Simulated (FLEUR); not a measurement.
Runs of FLEUR MaX-R8.1 (later development tree) on MnCo. It takes space group Pm-3m (No. 221, cubic). The conventional cell has a = 2.854 Å, b = 2.854 Å, c = 2.854 Å, α = 90.00°, β = 90.00°, γ = 90.00°. Co (site symmetry m-3m) is surrounded by 8 Mn at 2.47 Å. Mn (site symmetry m-3m) has 8 Co at 2.47 Å as nearest neighbours. The cell comes from a database or a generator and needn't be the stable form of this composition.

| cell | lmax | lnonsphr | gap on the mesh (eV) | moment (μB) |
| --- | --- | --- | --- | --- |
| Pm-3m, 11.62 Å³/atom | Co 9, Mn 9 | Co 9, Mn 9 | none | (a) |
| Pm-3m, 9.29 Å³/atom | Co 8, Mn 8 | Co 8, Mn 8 | none | 3.64 |
| Pm-3m, 10.46 Å³/atom | Co 8, Mn 8 | Co 8, Mn 8 | none | 3.91 |
| Pm-3m, 12.78 Å³/atom | Co 9, Mn 9 | Co 9, Mn 9 | none | (b) |
| Pm-3m, 11.04 Å³/atom | Co 9, Mn 9 | Co 9, Mn 9 | none | 3.97 |

Alike in all rows: task single point; level PBEsol; potentials or basis all-electron, FLAPW; spin collinear, ferromagnetic start; k mesh 9 × 9 × 9; smearing fermi-dirac 0.05 eV; kmax 4.92 1/bohr.

Task: Fill in the values left out.

Result: (a) 4.02; (b) 4.09.

A gap of «none» marks a metal or a gap under the smearing width.

Timing: 5 timed runs behind this (PBEsol single point; inputs of 2 atoms) took 63 s to 1.8 min of wall time each (median 82 s), on one thread of Arm Neoverse V2. Launch command: `inpgen -f crystal.txt -profile fastHighL; fleur_MPI`. The hosts were shared with other jobs.
